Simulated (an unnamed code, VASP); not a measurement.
## KZnF3: VASP beside the unnamed code

```
CELL_PARAMETERS angstrom
4.12610 0.00000 0.00000
0.00000 4.12610 0.00000
0.00000 0.00000 4.12610
ATOMIC_POSITIONS crystal
K 0.00000 0.00000 0.00000
Zn 0.50000 0.50000 0.50000
F 0.00000 0.50000 0.50000
F 0.50000 0.00000 0.50000
F 0.50000 0.50000 0.00000
```

The cell is a database's computed one.

Alike in both runs: functional PBE; k mesh 6 × 6 × 6; occupations gaussian, width 0.02 eV; no spin polarisation.

The unnamed code relaxed the structure, and its values are those at the end. VASP's run is a single point on that final structure, the one shown.

```csv
,VASP,unnamed code
version,VASP 6.6.1,unnamed code
potentials or method,"VASP PAW PBE potentials, release 64 (K_sv, Zn, F)","scalar-relativistic, plane waves, PAW"
plane-wave cutoff (eV),520,420
valence electrons in the cell,42,42
```

```tsv
	VASP	unnamed code	unnamed code less VASP
gap on the k mesh at the Fermi level (eV)	3.65	3.72	+0.062
least direct gap on the mesh (eV)	5.20	5.23	+0.037
pressure (GPa)	0.3	0.1	-0.24
```

A k mesh can miss the band edges.

Cost of the runs:

- unnamed code: 5.6 s of wall time on 1 thread of an Arm Neoverse V1, started by `dft run input.yaml --threads 1 --pin off --max-ram 2560MiB --backend cpu --events-out ev --progress --plain --runs-dir out`.

Each run was timed once on a shared host, so it is rough. The unnamed code's time covers its whole relaxation, of 2 steps. The unnamed code was a development build.
